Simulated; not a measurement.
## TlI: one input, then a changed one

The cell is COD entry 9008795, as deposited and not checked against the literature; nothing was relaxed. The listed cell was then made from it by scaling, straining or moving an atom.

First run: DFT, PBE, all-electron PAW with datasets made for the crystal, scalar-relativistic.

Command: `dft run input.yaml --threads 1 --pin off --max-ram 2048MiB --backend cpu --events-out ev --progress --plain --runs-dir out` The run took 8.2 s on 1 thread of AMD EPYC 7R43 64-Core Processor (Zen 3) (shared host), peak memory 0.57 GiB.

```yaml
crystal:
  lattice:
    - [4.198, 0.0, 0.0]
    - [0.0, 4.198, 0.0]
    - [0.0, 0.0, 4.198]
  atoms:
    - { symbol: Tl, position: [0.0, 0.0, 0.0190566937] }
    - { symbol: I, position: [0.5, 0.5, 0.5] }
kpoints:
  mp_grid: { grid: [6, 6, 6] }
scf:
  occupations: { method: fermi_dirac, width: 0.03 }
hamiltonian:
  xc: pbe
  pseudopotentials: { kind: all_electron, datasets: crystal }
output:
  forces: true
  stress: true
  eigenvalues: true
  efg: { contact_densities: true }
```

Result: converged; pressure 1.24 GPa; largest force 0.023 eV/Å; gap on the k mesh 1.62 eV; 8 SCF iterations.

Spin–orbit coupling is left out, though it moves levels of the heavy atoms by tenths of an eV or more.

A second input differs as follows:

```diff
@@ -10,5 +10,6 @@
   mp_grid: { grid: [6, 6, 6] }
 scf:
-  occupations: { method: fermi_dirac, width: 0.03 }
+  occupations: { method: gaussian, width: 1.0 }
+  max_iter: 75
 hamiltonian:
   xc: pbe
```

What is wrong with it, and what does the program do?

The fault is a smearing of electronvolts. The run converged; energy at zero smearing +15.2 meV/atom from the first run; pressure 1.14 GPa; largest force 0.027 eV/Å; gap on the k mesh 1.64 eV; 8 SCF iterations. Such numbers aren't properties of the crystal. The log ends:
```
            electrostatic potential = -8889.570837 V   contact ρ = 1603745.024546 e/Å³
--- Band table (eV; the first three rows and the last of 40) ---
  k-point 0: bands = ["-2.6946", "-1.1625", "-1.1620", "-1.0558", "-1.0558", "-1.0554", "4.6665", "8.0965", "8.0965", "8.1061", "14.8061", "14.8928", "15.6100", "15.6100"]
  k-point 1: bands = ["-2.6140", "-1.1605", "-1.1410", "-1.0657", "-1.0657", "-1.0546", "4.3836", "8.1830", "8.2288", "8.2288", "13.8532", "15.0525", "15.1503", "15.1503"]
  k-point 2: bands = ["-2.4388", "-1.1574", "-1.0989", "-1.0853", "-1.0853", "-1.0531", "3.8185", "8.5271", "8.5271", "8.5872", "12.0115", "14.2767", "14.2767", "15.4816"]
  k-point 39: bands = ["-1.9059", "-1.1424", "-1.1424", "-1.1372", "-1.0158", "-1.0153", "5.7178", "7.3041", "7.3041", "7.3139", "10.7500", "10.7604", "10.7604", "21.8080"]
```
